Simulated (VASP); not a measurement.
# Insulator in a finite electric field: field far too strong

Each of these inputs has this fault, where another one for the same material works.

| Material | Functional | What happens |
|---|---|---|
| BeTe, F-43m (no. 216) | PBEsol | not converged after 75 steps |
| KTaO₃, Pm-3m (no. 221) | PBEsol | not converged after 76 steps |
| ZnF₂, P4_2/mnm (no. 136) | LDA | not converged after 79 steps |
| MgO, Fm-3m (no. 225) | PBEsol | not converged after 75 steps |
| MgSe, Fm-3m (no. 225) | PBEsol | not converged after 74 steps |

The input for BeTe that works:

INCAR:
```
SYSTEM = BeTe
  PREC = Accurate
  ENCUT = 320
  EDIFF = 1E-7
  ISMEAR = 0
  SIGMA = 0.02
  LREAL = .False.
  LASPH = .True.
  ALGO = Normal
  NELM = 120
  LWAVE = .False.
  LCHARG = .False.
  GGA = PS
  EFIELD_PEAD = 0.01 0 0
  KPAR = 1
  IPEAD = 4
```

KPOINTS:
```
Automatic mesh
0
Gamma
  6 6 6
  0 0 0
```

POSCAR:
```
BeTe
1.0
    0.0000000000      2.8059757080      2.8059757080
    2.8059757080      0.0000000000      2.8059757080
    2.8059757080      2.8059757080      0.0000000000
Te Be
1 1
Direct
    0.7500000000      0.7500000000      0.7500000000
    0.0000000000      0.0000000000      0.0000000000
```

Commands:
```
cat potpaw_PBE.64/Te/POTCAR potpaw_PBE.64/Be/POTCAR > POTCAR
mpirun -np 2 vasp_std > vasp.out
```

Changes against the working input:
```
- EFIELD_PEAD = 0.01 0 0
+ EFIELD_PEAD = 2 0 0
```

The faulty run was also given a lower NELM, to keep it short.

Timing: 15 timed runs behind this (inputs of 2 to 6 atoms; 5 unconverged or failed) lasted 30 s to 89 min of wall time each (median 4.6 min), on 2 to 4 MPI ranks of Intel Xeon 6975P-C (Granite Rapids) or Intel Xeon Platinum 8488C (Sapphire Rapids). The hosts were shared with other jobs.
